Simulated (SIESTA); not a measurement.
# GeP under changes of volume

One of the cells (23.929 Å³/atom); the others are scaled copies at fixed shape and fractional positions:

```
Ge P
1.0
     0.00000    2.88165    2.88165
     2.88165    0.00000    2.88165
     2.88165    2.88165    0.00000
Ge P
1 1
Direct
  0.00000 0.00000 0.00000
  0.25000 0.25000 0.25000
```

The cell comes from a database or a generator and needn't be the stable form of this composition.

```yaml
Program: SIESTA 5.4.2
Functional: PBE
Potentials_or_basis: PseudoDojo 0.4 standard (PBE files)
Basis: DZP (energy shift 0.002 Ry)
Grid_cutoff: 800 Ry
Energy_shift: 0.002 Ry
k_mesh: 8 × 8 × 8
Occupations: fermi-dirac, width 0.05 eV
Spin: no spin polarisation
```

```tsv
volume (Å³/atom)	energy over the lowest point (meV/atom)	pressure (GPa)
22.052	?	?
22.521	22.68	4.4
22.990	11.83	3.0
23.929	0.73	0.8
24.398	0.00	-0.1
24.867	1.96	-1.0
```

What does the run at 22.052 Å³/atom give?

Energy over the lowest point 37.16 meV/atom; pressure 5.6 GPa.

Worked out: A Birch-Murnaghan fit of order 3 (a polynomial in V^(-2/3)) to the other rows has its minimum at 24.29 Å³/atom with B0 = V·E''(V) = 50 GPa and B' = 3.7. It gives 37.58 meV/atom at 22.052 Å³/atom, against the run's 37.16, and -dE/dV = 5.8 GPa, against 5.6.

Energies are extrapolated to zero smearing.

Caveats: semicore shells carry a single zeta, which can move pressures by several GPa and volumes by a few percent; the basis of atomic orbitals isn't converged, which shifts pressures, moduli and gaps.

Cost: 6 timed runs behind this (PBE single point; inputs of 2 atoms) needed 87 s to 1.7 min of wall time each (median 95 s), on one thread of Arm Neoverse N1. Launch command of the longest: `siesta < GeP.fdf > GeP.out 2>&1`. The hosts were shared with other jobs, which can slow a run.
